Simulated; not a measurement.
The following input was run with an electronic-structure code.

```yaml
crystal:
  lattice:
    - [3.19007562, 0.0, 0.0]
    - [0.0, 3.86656054, 0.0]
    - [0.0, 0.0, 7.95246044]
  atoms:
    - { symbol: Cr, position: [0.0, 0.0, 0.10604032], spin: 3.0 }
    - { symbol: Cr, position: [0.5, 0.5, 0.89395968], spin: 3.0 }
    - { symbol: Cl, position: [0.0, 0.5, 0.68142194] }
    - { symbol: Cl, position: [0.5, 0.0, 0.31857806] }
    - { symbol: O, position: [0.5, 0.0, 0.9478179] }
    - { symbol: O, position: [0.0, 0.5, 0.0521821] }
basis:
  ecutwfc: 420
kpoints:
  mp_grid: { grid: [6, 6, 2] }
hamiltonian:
  xc: pbe
  dispersion: d3bj
  hubbard: { sites: [{ species: Cr, l: d, u_eff: 3.7 }] }
scf:
  occupations: { method: gaussian, width: 0.1 }
  lower_state_search: "off"
output:
  forces: true
  stress: true
  eigenvalues: true
  populations: true
magnetization:
  spin_polarized: true
```

Run as
```bash
dft run input.yaml --threads 2 --pin off --max-ram 5120MiB --backend cpu --events-out ev --progress --plain --runs-dir out
```

The calculation used DFT PBE+U+D3(BJ), scalar-relativistic, plane waves, PAW.

Part of what the program printed, abridged:

```
Cr: projections on atomic orbitals take those of the free atom [Ne] 3s2 3p6 3d5 4s1, of charge +0.00 (hamiltonian.pseudopotentials.projection_atoms); the dataset's partial waves leave at most 7.0e-7 of an orbital's norm unspanned inside its sphere
Cl: projections on atomic orbitals take those of the free atom [Ne] 3s2 3p5, of charge +0.00 (hamiltonian.pseudopotentials.projection_atoms); the dataset's partial waves leave at most 2.1e-7 of an orbital's norm unspanned inside its sphere
O: projections on atomic orbitals take those of the free atom [He] 2s2 2p4, of charge +0.00 (hamiltonian.pseudopotentials.projection_atoms); the dataset's partial waves leave at most 1.9e-8 of an orbital's norm unspanned inside its sphere
Pseudopotentials: kind: paw
Pseudopotential: Cr, paw, valence charge 14, recommended cutoff 420 eV (normal)
Pseudopotential: Cl, paw, valence charge 7, recommended cutoff 420 eV (normal)
Pseudopotential: O, paw, valence charge 6, recommended cutoff 420 eV (normal)
Functional definition: PBE
Crystal: 6 atoms, lattice volume = 98.091 Å³
Basis set: ecut = 420 eV, 1949 PW (Γ), exchange–correlation on 48×54×108 points (8 copies of the dense FFT grid, shifted against one another)
Bands: 36, of which v1, the nominal top of the filled ones, is band 27 counted from 1 (26 counted from 0)
Symmetry: 8 space group operations
Space group: Pmmn (ITA 59), of the structure as read, at distance tolerance 4.6e-5 Å
Magnetic group: BNS 59.405 (UNI 503), of the structure as read, at distance tolerance 4.6e-5 Å
k-points: 32 of 72
Initial density: superposition of atomic densities (chi_scale 0.1, normalization cell, long waves kept (reshape's long-wave potential 0.72 eV rms))
Starting moments: Σ|m| = 6 μB on 2 of 6 sites
Initial wavefunctions: pseudopotential atomic-orbital guess
Functional: x = pbe(κ = 0.804, μ = 0.21951497), c = pbe(β = 0.06672455)
SCF iter   1: F=—  HF=-10052.232225 eV  |F-HF|=—  |Δ(HF+E_count)|=         —  Δρ=1.05e-1 (↑1.05e-1 ↓3.71e-2) dr2=4.33e1  dr2_m=2.74e0  M=6.000 μB ∫|m|=8.134 μB  β_m=0.30  ethr=3.10e-3  ⟨swp⟩=6.2  Hψ=9297  notcnv=0
spin=Collinear: Kerker preconditioning applied to the charge; magnetization (m = ρ↑ − ρ↓) channel mixes plain (no charge-response kernel on spin).
SCF iter   2: F=—  HF=-10050.246109 eV  |F-HF|=—  |Δ(HF+E_count)|=    1.99e0  Δρ=3.47e-2 (↑3.15e-2 ↓3.47e-2) dr2=6.33e0  dr2_m=5.54e-1  M=6.000 μB ∫|m|=7.215 μB  β_m=0.30  ethr=3.10e-3  ⟨swp⟩=3.1  Hψ=5103  notcnv=0  defer=85
Mixer restart at iter 2: flushing history
spin=Collinear: Resta preconditioning applied to the charge; magnetization (m = ρ↑ − ρ↓) channel mixes plain (no charge-response kernel on spin).
spin-set hold released at iteration 2 (the charge has settled, or the pull on large starting moments outlasts its swing): the magnetisation degrees of freedom join the quasi-Newton model from the next iteration; the mixer history was flushed
SCF iter   3: F=—  HF=-10050.252707 eV  |F-HF|=—  |Δ(HF+E_count)|=   6.60e-3  Δρ=2.38e-2 (↑2.34e-2 ↓2.38e-2) dr2=2.18e0  dr2_m=2.71e-1  M=6.000 μB ∫|m|=7.065 μB  β_m=0.60  ethr=3.10e-3  ⟨swp⟩=2.3  Hψ=3500  notcnv=0  defer=103
SCF iter   4: F=—  HF=-10050.877421 eV  |F-HF|=—  |Δ(HF+E_count)|=   6.25e-1  Δρ=8.27e-3 (↑8.27e-3 ↓5.23e-3) dr2=3.26e-1  dr2_m=1.17e-2  M=6.000 μB ∫|m|=6.800 μB  β_m=0.62  ethr=3.10e-3  ⟨swp⟩=2.6  Hψ=3948  notcnv=0  defer=112
SCF iter   5: F=—  HF=-10050.881605 eV  |F-HF|=—  |Δ(HF+E_count)|=   4.18e-3  Δρ=3.88e-3 (↑3.05e-3 ↓3.88e-3) dr2=1.89e-2  dr2_m=6.87e-3  M=6.000 μB ∫|m|=6.651 μB  β_m=0.72  ethr=6.04e-4  ⟨swp⟩=2.7  Hψ=4194  notcnv=0  defer=127
SCF iter   6: F=—  HF=-10050.891656 eV  |F-HF|=—  |Δ(HF+E_count)|=   1.01e-2  Δρ=2.69e-3 (↑2.69e-3 ↓9.67e-4) dr2=8.49e-3  dr2_m=2.38e-3  M=6.000 μB ∫|m|=6.579 μB  β_m=0.86  ethr=3.51e-5  ⟨swp⟩=2.1  Hψ=3740  notcnv=0  defer=127
SCF iter   7: F=—  HF=-10050.898700 eV  |F-HF|=—  |Δ(HF+E_count)|=   7.04e-3  Δρ=2.38e-3 (↑2.38e-3 ↓1.99e-3) dr2=1.71e-2  dr2_m=1.80e-4  M=6.000 μB ∫|m|=6.535 μB  β_m=0.66  ethr=1.57e-5  ⟨swp⟩=2.0  Hψ=4353  notcnv=0  defer=127
SCF iter   8: F=—  HF=-10050.895764 eV  |F-HF|=—  |Δ(HF+E_count)|=   2.94e-3  Δρ=3.39e-4 (↑3.39e-4 ↓1.73e-4) dr2=1.47e-4  dr2_m=2.87e-5  M=6.000 μB ∫|m|=6.515 μB  β_m=0.81  ethr=1.57e-5  ⟨swp⟩=2.3  Hψ=4089  notcnv=0  defer=127
SCF iter   9: F=—  HF=-10050.895980 eV  |F-HF|=—  |Δ(HF+E_count)|=   2.17e-4  Δρ=8.02e-5 (↑8.02e-5 ↓5.48e-5) dr2=1.54e-5  dr2_m=4.36e-7  M=6.000 μB ∫|m|=6.508 μB  β_m=0.91  ethr=2.73e-7  ⟨swp⟩=2.0  Hψ=3389  notcnv=0  defer=127
SCF iter  10: F=—  HF=-10050.895994 eV  |F-HF|=—  |Δ(HF+E_count)|=   1.37e-5  Δρ=1.20e-5 (↑1.02e-5 ↓1.20e-5) dr2=6.26e-7  dr2_m=2.47e-8  M=6.000 μB ∫|m|=6.507 μB  β_m=0.95  ethr=2.85e-8  ⟨swp⟩=2.0  Hψ=3207  notcnv=0  defer=127
SCF iter  11: F=—  HF=-10050.895996 eV  |F-HF|=—  |Δ(HF+E_count)|=   1.48e-6  Δρ=1.25e-5 (↑1.25e-5 ↓5.47e-6) dr2=3.26e-7  dr2_m=1.31e-8  M=6.000 μB ∫|m|=6.507 μB  β_m=0.98  ethr=1.85e-10  ⟨swp⟩=12.8  Hψ=11130  notcnv=0
SCF iter  12: F=-10050.895996 eV  HF=-10050.895996 eV  |F-HF|=5.42e-10  |Δ(HF+E_count)|=   5.46e-8  Δρ=2.72e-6 (↑2.72e-6 ↓9.84e-7) dr2=9.43e-9  dr2_m=1.56e-9  M=6.000 μB ∫|m|=6.507 μB  β_m=0.98  ethr=1.85e-10  ⟨swp⟩=3.7  Hψ=8463  notcnv=0
SCF iter  13: F=-10050.895996 eV  HF=-10050.895996 eV  |F-HF|=5.42e-10  |Δ(HF+E_count)|=   6.36e-9  Δρ=6.88e-7 (↑2.54e-7 ↓6.88e-7) dr2=8.60e-10  dr2_m=5.88e-11  M=6.000 μB ∫|m|=6.507 μB  ethr=1.75e-11  ⟨swp⟩=1.7  Hψ=6372  notcnv=0
SCF 1 converged in 13 iterations: F = -10050.895996 eV  dr2 = 8.60e-10
SCF converged after 13 iterations
an eigenvalue changed by more than its tolerance at an iteration that met the thresholds in force, so the SCF went on 1 time: the last check found none over its tolerance
Magnetization: 6.0000 μB (30.0000 up, 24.0000 down)
Absolute magnetization: 6.5060 μB (∫|ρ↑−ρ↓|, with the PAW one-centre terms)
Spin contamination: 0.0843 ħ² per cell (⟨S²⟩ above its minimum at these occupations)
Per-site moments (μB) at R_I (Å): [(2.49483428, 0.81681438), (2.49483428, 0.81681438), (-0.03227150, 0.95864456), (-0.03227150, 0.95864456), (-0.05629953, 0.81681438), (-0.05629953, 0.81681438)]
Free energy (F): -10050.895996 eV
Harris-Foulkes:  -10050.895996 eV  (|F-HF|=5.42e-10)
Internal energy: -10050.895996 eV  (E = F + TS)
E sigma→0 (E₀):  -10050.895996 eV
Fermi energy:    6.808485 eV
--- Per-component energies (eV) ---
  E_band       = -700.651040
  E_kinetic    = 1352.829619
  E_local      = -8276.689913  (includes V_loc(G=0)·N_el)
  E_nonlocal   = 314.243016
  E_hartree    = 3622.430229
  E_xc         = -638.756841
  E_vxc        = -785.320571  (∫ρ·V_xc dr)
  E_hubbard    = 3.954298  (on-site DFT+U / exact-exchange correction)
  E_vhub       = -8.248815  (the Hubbard potential's part of the band-sum identity)
  E_paw        = -4025.796060  (= ΣΔE_a)
  E_vpaw       = -542.329917  (= ΣTr[D̂ρ^β])
  E_aug_tail   = 0.005854  (compensation charges beyond the density's cutoff)
  E_ewald      = -2401.944835
  E_disp       = -1.171363  (pairwise vdW)
  E_smearing   =  0.000000  (= −TS)
--- Forces (eV/Å), atoms counted from 1 ---
  atom   1  Cr     0.00000000     0.00000000     0.13210497
  atom   2  Cr     0.00000000     0.00000000    -0.13210497
  atom   3  Cl     0.00000000     0.00000000    -0.28424733
  atom   4  Cl     0.00000000     0.00000000     0.28424733
  atom   5  O      0.00000000     0.00000000    -0.09566219
  atom   6  O      0.00000000     0.00000000     0.09566219
--- Stress (GPa, compression-positive) ---
        3.017259       0.000000       0.000000
        0.000000       2.596423       0.000000
        0.000000       0.000000       2.307982
  P = ⅓ Tr σ = 2.6406 GPa (26.406 kbar)
--- Band table (eV; the first three rows and the last of 64) ---
  k-point 0 ↑: bands = ["-66.9369", "-66.9212", "-38.2868", "-38.2769", "-38.2729", "-38.2337", "-38.2239", "-38.2208", "-12.9085", "-11.5226", "-8.6813", "-8.6198", "-0.5067", "-0.3090", "0.7880", "1.2317", "2.5241", "2.5605", "2.6800", "2.8930", "3.2109", "3.4729", "3.7329", "3.7874", "3.8313", "4.0088", "4.7938", "4.8469", "5.5308", "5.7873", "7.9251", "8.4066", "8.6948", "8.6968", "11.6339", "13.4822"]
  k-point 1 ↑: bands = ["-66.9370", "-66.9210", "-38.2868", "-38.2769", "-38.2729", "-38.2337", "-38.2239", "-38.2208", "-12.9075", "-11.5228", "-8.7767", "-8.5158", "-0.5066", "-0.4221", "0.9362", "1.2329", "2.4749", "2.5459", "2.6801", "3.1213", "3.3391", "3.4728", "3.4929", "3.7609", "3.7774", "4.0849", "4.7205", "4.7635", "5.3591", "5.9384", "7.8489", "8.4594", "8.6310", "8.7777", "12.6152", "12.9212"]
  k-point 2 ↑: bands = ["-66.9365", "-66.9229", "-38.2916", "-38.2817", "-38.2702", "-38.2362", "-38.2206", "-38.2193", "-12.7817", "-11.5551", "-8.6509", "-8.6023", "-0.7842", "0.0746", "0.6437", "1.1252", "1.9272", "2.3679", "2.9179", "2.9510", "3.2006", "3.2443", "3.5189", "3.7542", "3.9466", "4.2100", "4.8883", "4.9844", "5.1121", "5.3835", "8.2469", "8.7242", "8.7274", "8.9433", "12.2774", "14.0270"]
  k-point 31 ↓: bands = ["-63.8118", "-63.8118", "-35.3334", "-35.3334", "-35.1980", "-35.1980", "-35.1440", "-35.1440", "-11.7692", "-11.7692", "-8.0504", "-8.0504", "0.0650", "0.0650", "1.8998", "1.8998", "2.4977", "2.4977", "2.5050", "2.5050", "3.2583", "3.2583", "4.0991", "4.0991", "9.7684", "9.7684", "10.1462", "10.1462", "10.4946", "10.4946", "10.5165", "10.5165", "11.1262", "11.1262", "14.2418", "14.2418"]
Occupation matrices written to <dir>
--- Löwdin populations: 6 sites ---
  site symbol q [e]    m [muB]
     0     Cr     12.7722     3.0278
     1     Cr     12.7722     3.0278
     2     Cl      7.2964    -0.0291
     3     Cl      7.2964    -0.0291
     4      O      6.7856    -0.0485
     5      O      6.7856    -0.0485
  spilling = 0.005401 (of n_electrons = 54.000000)
```

Self-consistency was reached.

It took 14 s on 2 threads of Arm Neoverse V2 (shared host), peak memory 0.56 GiB.

The state reached may not be the lowest one. The k mesh is coarse. Moments started parallel, and an antiferromagnetic order may lie lower.